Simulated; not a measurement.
## How GaAs relaxes around defects on As sites

Host: GaAs (zinc blende type, F-43m), a cell from the COD. Each run holds one defect in a supercell and relaxes the ions at the host's lattice; DFT with the program (plane waves and PAW, scalar-relativistic, PBE). Charged cells have a uniform background.

(1) How do the neighbours respond to each defect?

## Answers

(1) 

| defect | cell charge | atoms in the cell | neighbours in the host (Å) | after relaxing (Å) | change (%) | gap on the mesh (eV) |
| --- | --- | --- | --- | --- | --- | --- |
| C for As | -1 | 54 | 4 Ga at 2.45 | 2.06 | -15.9 | 0.3 |
| N for As | 0 | 54 | 4 Ga at 2.45 | 2.09 | -14.8 | none |
| Si for As | -1 | 54 | 4 Ga at 2.45 | 2.36 | -3.6 | 0.5 |
| S for As | +1 | 54 | 4 Ga at 2.45 | 2.48 | +1.3 | 0.4 |
| Se for As | +1 | 54 | 4 Ga at 2.45 | 2.55 | +4.3 | 0.5 |
| Sn for As | -1 | 54 | 4 Ga at 2.45 | 2.51 | +2.4 | 0.2 |
| Te for As | +1 | 54 | 4 Ga at 2.45 | 2.66 | +8.6 | 0.6 |
| Bi for As | 0 | 54 | 4 Ga at 2.45 | 2.62 | +6.9 | 0.4 |

The neighbours move outwards for S for As (+1), Se for As (+1), Sn for As (-1), Te for As (+1) and Bi for As. They move inwards for C for As (-1), N for As and Si for As (-1). The widest shell is that of Te for As (+1) (+8.6 %), the tightest that of C for As (-1) (-15.9 %). Over the substituted atoms the rank correlation of the mean distance with the covalent radius of the new atom is 0.83; the charge of the cells differs too.

The perfect cells hold 54 atoms, so the defects feel their images. No gap above 0.1 eV remains in the cell of N for As, so the state there may be spread over the cell or only partly filled; the count of electrons, a small gap of the host in PBE or the small cell can cause that. The calculated pressure of the neutral cells reaches 4 GPa. The atoms started on their sites, so minima off the site may be missed. Runs in which the defect rebuilt its surroundings (a neighbour moved by more than 0.75 Å, or the shell split) are left out, so the table shows the tamer cases.

Timing: 8 timed runs behind this (inputs of 54 atoms) took 77 s to 5.4 min of wall time each (median 2.7 min), on 4 threads of various AMD EPYC, Arm Neoverse and Intel Xeon processors. Launch command: `dft run input.yaml --threads 4 --pin off --max-ram 8192MiB --backend cpu --events-out ev --progress --plain --runs-dir out`. The machines were shared with other jobs. The program was a development build.
